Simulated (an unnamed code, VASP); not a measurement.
## Cross-check of Ga35SnN36 (Sn_Ga) between VASP and the unnamed code

One calculation is typed for both programs; each brings its own data sets. How far apart do they land? Of the first pair: The structure shown is the start of the unnamed-code relaxation below; VASP solves that cell, so the two are compared at the walk's first step.

Calculated with the unnamed code; plane waves, with VASP 6.6.1 beside it; r2SCAN.

## 1. The structure

The cell holds 72 atoms: 35 Ga, 36 N and 1 Sn. Its edges and angles: a = 9.550 Å, b = 9.550 Å, c = 10.368 Å, α = 90.0°, β = 90.0°, γ = 120.0°. It derives from GaN (GaN (P6_3mc)). Nearest the centre at fractional (0.444, 0.556, 0.500): Sn72 at 0.05 Å, N56 at 1.90 Å, N55 at 1.91 Å, N40 at 1.99 Å, N52 at 1.99 Å, Ga2 at 3.14 Å, Ga33 at 3.14 Å, Ga6 at 3.15 Å.

Structure file:

```
Ga N Sn
1.0
     9.54982    0.00000    0.00000
    -4.77491    8.27038    0.00000
     0.00000    0.00000   10.36766
Ga N Sn
35 36 1
Direct
  0.22743 0.11115 0.24890
  0.11705 0.22603 0.49908
  0.22237 0.11047 0.74478
  0.10783 0.22350 0.99652
  0.22320 0.44955 0.25170
  0.11320 0.55179 0.49863
  0.22663 0.44311 0.74901
  0.11558 0.56100 0.99821
  0.21902 0.78014 0.25141
  0.11661 0.88962 0.50029
  0.22355 0.77922 0.74490
  0.11051 0.89145 0.99554
  0.55447 0.10657 0.24656
  0.45020 0.22372 0.50031
  0.55886 0.11148 0.74569
  0.44938 0.22677 0.99753
  0.55050 0.44178 0.24691
  0.55943 0.44905 0.74679
  0.44310 0.55099 0.00260
  0.55415 0.78094 0.24650
  0.44745 0.89138 0.49547
  0.55258 0.77967 0.74674
  0.44089 0.88474 0.99632
  0.88420 0.11206 0.24931
  0.77628 0.22386 0.49543
  0.88892 0.11120 0.74473
  0.77483 0.22393 0.99653
  0.88477 0.44581 0.24797
  0.77723 0.55701 0.50409
  0.88452 0.44514 0.75158
  0.77310 0.55056 0.99772
  0.89463 0.78222 0.24910
  0.77263 0.88501 0.50178
  0.88829 0.78266 0.74904
  0.77855 0.88904 0.99478
  0.22546 0.11429 0.44176
  0.10517 0.21854 0.18736
  0.21838 0.10597 0.93570
  0.11488 0.22075 0.68578
  0.21763 0.43896 0.43685
  0.10507 0.55275 0.18813
  0.22652 0.44309 0.93690
  0.10801 0.54988 0.68630
  0.22010 0.77403 0.44172
  0.11392 0.89089 0.18371
  0.22286 0.77708 0.93324
  0.10602 0.88887 0.68910
  0.55409 0.11534 0.43893
  0.44034 0.21970 0.18443
  0.55809 0.11655 0.94005
  0.44169 0.22234 0.69201
  0.55982 0.44290 0.43840
  0.44165 0.55511 0.18376
  0.55813 0.44393 0.94198
  0.44430 0.55409 0.68330
  0.55124 0.77204 0.43722
  0.44497 0.89003 0.18321
  0.56132 0.77990 0.93922
  0.44710 0.88966 0.69225
  0.89028 0.11348 0.44238
  0.77431 0.21884 0.18430
  0.88613 0.10783 0.94187
  0.78145 0.22119 0.69073
  0.88772 0.43904 0.43631
  0.77691 0.55075 0.19051
  0.89047 0.44304 0.93376
  0.77820 0.55690 0.69264
  0.88538 0.77959 0.43579
  0.77259 0.88898 0.18801
  0.89024 0.78201 0.93458
  0.77897 0.89363 0.69074
  0.43867 0.55115 0.49984
```

## 2. The unnamed code: relaxation, r2SCAN

The unnamed code runs on its PAW soft_1 files.

The two programs are compared at the cell with which this relaxation starts, whose forces are those of its first step.

Input file input.yaml:

```yaml
crystal:
  lattice:
    - [3.18327254, 0.0, 0.0]
    - [-1.59163627, 2.75679489, 0.0]
    - [0.0, 0.0, 5.18383161]
  atoms:
    - { symbol: Ga, position: [0.66666667, 0.33333333, 0.49910624] }
    - { symbol: Ga, position: [0.33333333, 0.66666667, 0.99910624] }
    - { symbol: "N", position: [0.66666667, 0.33333333, 0.87589376] }
    - { symbol: "N", position: [0.33333333, 0.66666667, 0.37589376] }
  supercell: [3, 3, 2]
  defects: [{ substitution: { at: 33, symbol: Sn } }]
basis:
  ecutwfc: 500
  xc_grid: 2
hamiltonian:
  xc: r2scan
  pseudopotentials: { kind: paw, paw: { folder: soft_1 } }
kpoints:
  mp_grid: { grid: [1, 1, 1], shift: [0.25, 0.25, 0.25] }
magnetization:
  spin_polarized: true
  initial_magnetization: 1
  spin_locking: { lock_magnetization: hard }
scf:
  occupations: { method: fixed }
  max_iter: 80
output:
  forces: true
  charged_corrections: { epsilon: [5.83, 5.83, 6.02], static_epsilon: [10.1, 10.1, 11.19] }
relax:
  f_tol: 0.02
  max_steps: 80
  random_displacement: { amplitude: 0.05, seed: 2943 }
checkpoint:
  write: "../q0_M1.relax.run"
  compress: false
  write_wavefunctions: true
  write_every: 100000
```

Started as:

```console
dft run input.yaml --threads 8 --pin off --max-ram 15073MiB --backend cpu --events-out ev --progress --plain --runs-dir out
```

Numbers of over 12 decimals in the logs are rounded to 6 here.

What it wrote:

```text
Warning: This run holds its total moment fixed (magnetization.spin_locking.lock_magnetization: hard) and mixes its density by anderson or broyden (scf.mixing.algorithm, typed or taken by auto). Slabs with a fixed moment have converged under broyden above another state at the same moment, at the default mixing steps and at smaller ones, and under scf.lower_state_search: standard, light or off a state that such a mixer [...]
Engine: dft, aarch64-unknown-linux-gnu
Pseudopotentials: kind: paw
Pseudopotential: Ga, paw, valence charge 13, recommended cutoff 500 eV (meta_gga), soft_1/Ga.paw
Pseudopotential: N, paw, valence charge 5, recommended cutoff 500 eV (meta_gga), soft_1/N.paw
Pseudopotential: Sn, paw, valence charge 14, recommended cutoff 500 eV (meta_gga), soft_1/Sn.paw
Functional definition: r2SCAN
  parameter k0 = 0.174
  parameter k1 = 0.065
  parameter a1 = 4.9479
  exchange = r2scan_x(k0 = k0, k1 = k1, a1 = a1)
  correlation = r2scan_c
Crystal: 72 atoms, lattice volume = 818.845 Å³
Basis set: ecut = 500 eV, 20899 PW (Γ), exchange–correlation on 144×144×160 points (8 copies of the dense FFT grid, shifted against one another)
Bands: 397, of which v1, the nominal top of the filled ones, is band 325 counted from 1 (324 counted from 0)
Symmetry: 1 space group operations
k-points: 1
Non-local potential: Ga, projectors of the file, l = 0: 2, l = 1: 2, l = 2: 3, l = 3: 1
Non-local potential: N, projectors of the file, l = 0: 2, l = 1: 2, l = 2: 1
Non-local potential: Sn, projectors of the file, l = 0: 2, l = 1: 2, l = 2: 2, l = 3: 1
PAW form: soft (Blöchl's): semilocal exchange-correlation on the pseudo side does not see the compensation charge
PAW frozen core: Ga, regenerated for the run's functional (the file was generated under x = pbe(κ = 0.804, μ = 0.219515), c = pbe(β = 0.066725))
PAW frozen core: N, regenerated for the run's functional (the file was generated under x = pbe(κ = 0.804, μ = 0.219515), c = pbe(β = 0.066725))
PAW frozen core: Sn, regenerated for the run's functional (the file was generated under x = pbe(κ = 0.804, μ = 0.219515), c = pbe(β = 0.066725))
PAW one-centre angular grid: Ga, 590 points (default); XC on 160 Gauss nodes
PAW one-centre angular grid: N, 302 points (default); XC on 160 Gauss nodes
PAW one-centre angular grid: Sn, 590 points (default); XC on 160 Gauss nodes
Initial density: superposition of atomic densities (chi_scale 0.1, normalization cell, long waves kept (reshape's long-wave potential 0.04 eV rms))
Starting moments: Σ|m| = 1 μB on 72 of 72 sites
Initial wavefunctions: pseudopotential atomic-orbital guess
Functional: x = r2scan, c = r2scan; τ floored in thin density (d = 2e-4 eV/Å³)
SCF iter   1: F=—  HF=-152611.545275 eV  |F-HF|=—  |Δ(HF+E_count)|=         —  Δρ=5.86e-2 (↑5.70e-2 ↓5.86e-2)  dr2=9.10e1  dr2_τ=2.64e0  dr2_m=2.07e-2  M=1.000 μB ∫|m|=1.032 μB  β_m=1.20  ethr=3.10e-3  ⟨swp⟩=5.0  Hψ=2107  notcnv=0  defer=138
preconditioner: auto → Resta (q_TF=auto, 2.625 Å⁻¹)  ε∞=4.4  [insulator: Δε(μ)=0.824 eV  Ē_g=18.014 eV  n_scr=236 (ndim 8)  ℏωp=33.1 eV  f_vac=0.000  ε∞_Penn≈4.4]
spin=Collinear: Resta preconditioning applied to the charge; magnetization (m = ρ↑ − ρ↓) channel mixes plain (no charge-response kernel on spin).
SCF iter   2: F=—  HF=-152596.339047 eV  |F-HF|=—  |Δ(HF+E_count)|=    1.52e1  Δρ=3.68e-2 (↑3.68e-2 ↓3.64e-2)  dr2=3.22e1  dr2_τ=1.32e-1  dr2_m=1.10e-3  M=1.000 μB ∫|m|=1.093 μB  β_m=1.20  ethr=3.10e-3  ⟨swp⟩=2.0  Hψ=1502  notcnv=0  defer=130  κ⁻¹=1.0e0(r=1)
SCF iter   3: F=—  HF=-152593.680678 eV  |F-HF|=—  |Δ(HF+E_count)|=    2.66e0  Δρ=1.69e-2 (↑1.66e-2 ↓1.69e-2)  dr2=5.04e0  dr2_τ=2.98e-2  dr2_m=9.63e-4  M=1.000 μB ∫|m|=1.130 μB  β_m=1.20  ethr=3.10e-3  ⟨swp⟩=2.5  Hψ=1306  notcnv=0  defer=136  κ⁻¹=7.5e-2(r=2)
SCF iter   4: F=—  HF=-152593.651220 eV  |F-HF|=—  |Δ(HF+E_count)|=   2.95e-2  Δρ=9.43e-3 (↑9.43e-3 ↓9.26e-3)  dr2=1.60e0  dr2_τ=1.53e-2  dr2_m=2.25e-4  M=1.000 μB ∫|m|=1.123 μB  β_m=1.20  ethr=7.77e-4  ⟨swp⟩=2.0  Hψ=872  notcnv=0  defer=141  κ⁻¹=9.8e-3(r=3)
SCF iter   5: F=—  HF=-152593.557778 eV  |F-HF|=—  |Δ(HF+E_count)|=   9.34e-2  Δρ=2.36e-3 (↑2.36e-3 ↓2.04e-3)  dr2=7.76e-2  dr2_τ=5.64e-4  dr2_m=4.30e-4  M=1.000 μB ∫|m|=1.114 μB  β_m=1.20  ethr=2.46e-4  ⟨swp⟩=3.0  Hψ=1313  notcnv=0  defer=141  κ⁻¹=1.6e-4(r=4)
[...]
--- Relaxed structure (6 steps of the walk, 6 accepted, 0 SCFs on fresh bases) ---
  F+E_penalty+E_count = -152596.32122997 eV   max|allowed force component| = 1.111e-2 eV/Å
  atoms:
    - { symbol: Ga, position: [0.221947, 0.110414, 0.248614] }
    - { symbol: Ga, position: [0.108214, 0.219383, 0.499120] }
    - { symbol: N, position: [0.221794, 0.110911, 0.437169] }
    - { symbol: N, position: [0.110011, 0.219767, 0.186140] }
    - { symbol: Ga, position: [0.222092, 0.110916, 0.748517] }
    - { symbol: Ga, position: [0.109554, 0.220448, 0.998857] }
    - { symbol: N, position: [0.221508, 0.110802, 0.936466] }
    - { symbol: N, position: [0.110734, 0.222312, 0.687639] }
    - { symbol: Ga, position: [0.219106, 0.442611, 0.242995] }
    - { symbol: Ga, position: [0.108025, 0.555794, 0.498907] }
    - { symbol: N, position: [0.205967, 0.436354, 0.429969] }
    - { symbol: N, position: [0.110191, 0.556542, 0.186160] }
    - { symbol: Ga, position: [0.217911, 0.442304, 0.754265] }
    - { symbol: Ga, position: [0.109509, 0.556475, 0.998849] }
    - { symbol: N, position: [0.219330, 0.443323, 0.941231] }
    - { symbol: N, position: [0.110783, 0.554991, 0.687361] }
    - { symbol: Ga, position: [0.222001, 0.777782, 0.248628] }
    - { symbol: Ga, position: [0.110721, 0.888920, 0.498585] }
    - { symbol: N, position: [0.221792, 0.777925, 0.437184] }
    - { symbol: N, position: [0.111044, 0.888634, 0.186949] }
    - { symbol: Ga, position: [0.222052, 0.777605, 0.748459] }
    - { symbol: Ga, position: [0.110621, 0.888936, 0.998521] }
    - { symbol: N, position: [0.221552, 0.778055, 0.936422] }
    - { symbol: N, position: [0.110886, 0.888738, 0.686682] }
    - { symbol: Ga, position: [0.555515, 0.110978, 0.248927] }
    - { symbol: Ga, position: [0.443975, 0.219512, 0.498844] }
    - { symbol: N, position: [0.555512, 0.111312, 0.437044] }
    - { symbol: N, position: [0.443026, 0.219727, 0.185887] }
    - { symbol: Ga, position: [0.555700, 0.111174, 0.748663] }
    - { symbol: Ga, position: [0.443197, 0.220521, 0.998671] }
    - { symbol: N, position: [0.555523, 0.111480, 0.936590] }
    - { symbol: N, position: [0.444574, 0.222437, 0.687348] }
    - { symbol: Ga, position: [0.557107, 0.442585, 0.242827] }
    - { symbol: Sn, position: [0.443973, 0.555628, 0.501475] }
    - { symbol: N, position: [0.562942, 0.436716, 0.429732] }
    - { symbol: N, position: [0.444453, 0.555387, 0.187307] }
    - { symbol: Ga, position: [0.557271, 0.442376, 0.753974] }
    - { symbol: Ga, position: [0.443976, 0.555741, 0.997608] }
    - { symbol: N, position: [0.556277, 0.443448, 0.941033] }
    - { symbol: N, position: [0.443978, 0.555515, 0.708275] }
    - { symbol: Ga, position: [0.557107, 0.780692, 0.243028] }
    - { symbol: Ga, position: [0.443901, 0.891775, 0.498923] }
    - { symbol: N, position: [0.563194, 0.793685, 0.429963] }
    - { symbol: N, position: [0.443238, 0.889679, 0.186123] }
    - { symbol: Ga, position: [0.557304, 0.781733, 0.754263] }
    - { symbol: Ga, position: [0.443134, 0.890164, 0.998830] }
    - { symbol: N, position: [0.556354, 0.780420, 0.941307] }
    - { symbol: N, position: [0.444610, 0.888965, 0.687391] }
    - { symbol: Ga, position: [0.888763, 0.110837, 0.249074] }
[...]
- { symbol: Ga, position: [0.888859, 0.444164, 0.248918] }
    - { symbol: Ga, position: [0.780120, 0.555608, 0.498785] }
    - { symbol: N, position: [0.888440, 0.444152, 0.437046] }
    - { symbol: N, position: [0.779994, 0.556532, 0.186013] }
    - { symbol: Ga, position: [0.888494, 0.443935, 0.748642] }
    - { symbol: Ga, position: [0.779211, 0.556444, 0.998721] }
    - { symbol: N, position: [0.888250, 0.444100, 0.936535] }
    - { symbol: N, position: [0.777241, 0.554993, 0.687277] }
    - { symbol: Ga, position: [0.889277, 0.777676, 0.248596] }
    - { symbol: Ga, position: [0.780217, 0.891481, 0.499067] }
    - { symbol: N, position: [0.888681, 0.777814, 0.437151] }
    - { symbol: N, position: [0.779907, 0.889620, 0.186203] }
    - { symbol: Ga, position: [0.888726, 0.777514, 0.748493] }
    - { symbol: Ga, position: [0.779220, 0.890042, 0.998889] }
    - { symbol: N, position: [0.888808, 0.778058, 0.936456] }
    - { symbol: N, position: [0.777307, 0.888896, 0.687600] }
```

It took 4.3 min on 8 threads of Arm Neoverse V1, shared host; peak memory 5 GiB.

## 3. VASP: single point, r2SCAN, start cell, pair 1

The same cell, functional and mesh now go to VASP, with its own data sets.

Lines of VASP's logs that name or quote its potential files are left out.

Input file INCAR:

```
SYSTEM = Ga35SnN36
PREC = Accurate
ENCUT = 580
EDIFF = 1E-06
NELM = 200
ISMEAR = 0
SIGMA = 0.01
LREAL = Auto
ALGO = Normal
METAGGA = R2SCAN
LASPH = .TRUE.
NBANDS = 376
ISPIN = 2
MAGMOM = 0 -0 0 0 0 0 0 0 0 0 0 0 0 0 0 0 0 0 0 0 0 0 0 0 -0 0 0 0 0 0 0 0 -0 0 0 0.01 0.01 0 0.01 0.09 0.01 0.01 0.01 0.01 0.01 0 0 0.01 0.01 0 0.01 0.08 0 0.01 0.13 0.08 0.01 0.01 0.01 0.01 0 0 0 0.01 0.01 0 0.01 0.01 0.01 0 0.01 0.06
LORBIT = 11
LWAVE = .FALSE.
LCHARG = .FALSE.
ISIF = 2
ISYM = 0
NUPDOWN = 1
GGA_COMPAT = .FALSE.
LMIXTAU = .TRUE.
```

Input file POSCAR:

```
Ga35SnN36
1.0
    9.5498176343      0.0000000000      0.0000000000
   -4.7749088171      8.2703846728      0.0000000000
    0.0000000000      0.0000000000     10.3676632292
Ga N Sn
35 36 1
Direct
    0.2274269842      0.1111464625      0.2488983239
    0.1170489858      0.2260328962      0.4990834372
    0.2223721841      0.1104728542      0.7447768923
    0.1078344349      0.2235039932      0.9965214698
    0.2231997271      0.4495463206      0.2516966401
    0.1131961028      0.5517860632      0.4986332875
    0.2266285718      0.4431111907      0.7490127552
    0.1155819138      0.5610019586      0.9982149083
    0.2190234278      0.7801359012      0.2514127767
    0.1166097635      0.8896159358      0.5002940282
    0.2235456900      0.7792242145      0.7449032467
    0.1105095672      0.8914468059      0.9955413068
    0.5544650955      0.1065675945      0.2465635644
    0.4501990946      0.2237182517      0.5003056991
    0.5588589549      0.1114823598      0.7456901164
    0.4493797290      0.2267707095      0.9975319193
    0.5504981680      0.4417841666      0.2469134021
    0.5594347492      0.4490533569      0.7467894962
    0.4431048527      0.5509949271      0.0025981526
    0.5541523770      0.7809422724      0.2464996155
    0.4474492418      0.8913771598      0.4954679648
    0.5525760233      0.7796668783      0.7467384722
    0.4408912893      0.8847417973      0.9963193992
    0.8841995134      0.1120599629      0.2493058409
    0.7762759334      0.2238594785      0.4954319876
    0.8889211934      0.1111973670      0.7447309803
    0.7748270351      0.2239294874      0.9965325620
    0.8847709625      0.4458113070      0.2479687991
    0.7772332573      0.5570106086      0.5040850464
    0.8845231653      0.4451376986      0.7515808363
    0.7731016226      0.5505626619      0.9977189431
    0.8946252732      0.7822241958      0.2490995264
    0.7726290373      0.8850130060      0.5017784514
    0.8882857832      0.7826564611      0.7490446814
    0.7785515729      0.8890353098      0.9947752711
    0.2254553379      0.1142879125      0.4417602018
    0.1051664007      0.2185373561      0.1873645929
    0.2183821323      0.1059665342      0.9356989888
    0.1148761640      0.2207492242      0.6857824027
    0.2176275728      0.4389595096      0.4368497413
    0.1050749056      0.5527467199      0.1881346796
    0.2265168725      0.4430850734      0.9369037926
    0.1080113555      0.5498791386      0.6863047962
    0.2201015427      0.7740266328      0.4417221990
    0.1139216746      0.8908926600      0.1837127574
    0.2228556539      0.7770830807      0.9332421189
    0.1060182272      0.8888730441      0.6890956855
    0.5540880127      0.1153432443      0.4389293807
    0.4403376574      0.2197001798      0.1844341350
    0.5580877379      0.1165494760      0.9400465452
    0.4416852159      0.2223387512      0.6920107107
    0.5598207117      0.4428988669      0.4383984992
    0.4416492618      0.5551067068      0.1837608879
    0.5581305391      0.4439347316      0.9419840116
    0.4443024858      0.5540934529      0.6832989116
    0.5512434456      0.7720386962      0.4372164585
    0.4449656576      0.8900253484      0.1832103298
    0.5613210306      0.7799048358      0.9392202259
    0.4470992171      0.8896628502      0.6922496267
    0.8902766004      0.1134849269      0.4423783739
    0.7743092648      0.2188356493      0.1843018969
    0.8861340081      0.1078347665      0.9418673026
    0.7814455214      0.2211944271      0.6907306730
    0.8877190011      0.4390399170      0.4363100826
    0.7769058389      0.5507464502      0.1905059951
    0.8904736102      0.4430393682      0.9337560245
    0.7782048894      0.5568979174      0.6926438332
    0.8853816078      0.7795865918      0.4357875926
    0.7725888289      0.8889804152      0.1880078429
    0.8902364646      0.7820134439      0.9345796430
    0.7789699941      0.8936292920      0.6907364602
    0.4386708852      0.5511464316      0.4998358729
```

Input file KPOINTS:

```
Points of the shifted mesh
1
Reciprocal
 0.2500000000  0.2500000000  0.2500000000 1
```

PAW data sets: Ga_d, N and Sn_d (PBE family, release 64).

Started as:

```console
export OMP_NUM_THREADS=3
mpirun -np 1 vasp_std
```

What it wrote:

```text
[banner, memory and clock lines left out]
running    1 mpi-ranks, on    1 nodes
[...]
Offloading initialized ...    1 GPUs detected
[...]
|                                                                             |
|               ----> ADVICE to this user running VASP <----                  |
|                                                                             |
|     You enforced a specific xc type in the INCAR file but a different       |
|     [... a line on the potential file left out ...]
|     I HOPE YOU KNOW WHAT YOU ARE DOING!                                     |
|                                                                             |

 LDA part: xc-table for (None), standard interpolation
 POSCAR, INCAR and KPOINTS ok, starting setup
[...]
entering main loop
       N       E                     dE             d eps       ncg     rms          rms(c)
DAV:   1     0.133378438090E+05    0.13338E+05   -0.24567E+05  1512   0.354E+03
DAV:   2     0.270155703173E+04   -0.10636E+05   -0.10175E+05  1504   0.103E+03
DAV:   3    -0.421372214588E+03   -0.31229E+04   -0.29465E+04  1760   0.361E+02
DAV:   4    -0.910117693573E+03   -0.48875E+03   -0.47562E+03  1600   0.140E+02
[...]
DAV:  23    -0.797205869419E+03    0.16757E-05   -0.21338E-06   976   0.684E-03    0.586E-03
DAV:  24    -0.797205867892E+03    0.15273E-05   -0.28082E-06  1144   0.980E-03    0.185E-03
DAV:  25    -0.797205867117E+03    0.77496E-06   -0.12893E-06   888   0.657E-03
   1 F= -.79720587E+03 E0= -.79720587E+03  d E =-.661899E-63  mag=     1.0000
```

Hardware: 1 × NVIDIA H100 80GB HBM3 (shared with other runs) with 1 MPI rank × 3 threads of AMD EPYC 7R13 (Zen 3), shared host.

OUTCAR, selected parts (step 3):

```text
  FREE ENERGIE OF THE ION-ELECTRON SYSTEM (eV)
  ---------------------------------------------------
  free  energy   TOTEN  =      -797.2058671172 eV

  energy  without entropy=     -797.2058671172  energy(sigma->0) =     -797.20586712

 magnetization (x)
# of ion       s       p       d       tot
------------------------------------------
    1        0.002  -0.000  -0.000   0.001
    2        0.003   0.001  -0.000   0.004
    3        0.001  -0.000   0.000   0.001
    4        0.001   0.000   0.000   0.002
    5        0.005   0.000  -0.001   0.004
    6        0.006   0.001  -0.001   0.006
    7        0.005   0.001  -0.000   0.005
    8        0.003   0.001  -0.000   0.004
    9        0.003  -0.001  -0.000   0.002
   10        0.005   0.002  -0.000   0.007
   11        0.002  -0.000  -0.000   0.002
   12        0.002   0.001   0.000   0.003
   13        0.003   0.000  -0.000   0.003
[...]
--------------------------------------------------
tot          0.382   0.312  -0.008   0.686

[... 1 further part left out ...]
```

The run ends at a pressure of 4.82 GPa, with forces up to 3.9 eV/Å.

## 4. Differences

Known differences besides the potentials themselves: VASP starts from the moments at which the unnamed code ended; VASP keeps PBE cores, the unnamed code makes them for the functional; fixed occupations in the unnamed code, narrow Gaussian smearing in VASP; the cutoff is 500 eV in the unnamed code and 580 eV in VASP (PREC = Accurate, projectors in real space). Total energies have different zeros and are not compared.

Forces on 10 of the 72 atoms, those with the largest forces and the largest differences (eV/Å; atoms numbered as in POSCAR):

```tsv
atom	unnamed code x, y, z	VASP x, y, z
Ga2	-0.841, -1.830, 0.203	-0.853, -1.868, 0.204
Ga5	-0.480, -1.256, -1.586	-0.476, -1.273, -1.611
Ga26	0.543, 0.574, 1.203	0.557, 0.589, 1.247
Ga31	1.066, 1.154, 0.455	1.103, 1.177, 0.457
Ga35	0.074, 0.132, 1.029	0.079, 0.131, 1.070
N40	-1.580, -0.393, -1.007	-1.561, -0.377, -1.005
N55	0.161, 0.538, 3.886	0.163, 0.549, 3.869
N56	-0.148, 2.871, -1.004	-0.147, 2.857, -1.009
N65	-1.129, 1.009, -0.742	-1.155, 1.033, -0.755
Sn72	1.267, -0.390, -1.598	1.275, -0.391, -1.593
```

The forces differ by 15 meV/Å r.m.s., which is 1.9 % of the r.m.s. force of 0.794 eV/Å (both taken over all components). Moments aren't recorded for both runs of this pair, so they may hold unlike magnetic states.

## 5. The unnamed code: relaxation, r2SCAN

This run makes the geometry at which the two programs are then compared.

The structure compared here is the end of the unnamed-code relaxation.

This is the run of step 2 again, met here at its other cell.

[end of part 1 of 2]

[Lines on the potential files, build, host, timing and source positions are cut from VASP's logs without a mark.]

[Logs are printed without paths, hosts, clocks, repeated set-up lines and the standing remarks that a program may print on its own settings, such as how far it seeks lower states.]

[Hosts, paths, dates, database ids (printed as entryN), source tags and the programs' standing remarks are cut or masked in the printed files.]

[VASP runs that did not converge can be left out without a line of their own.]
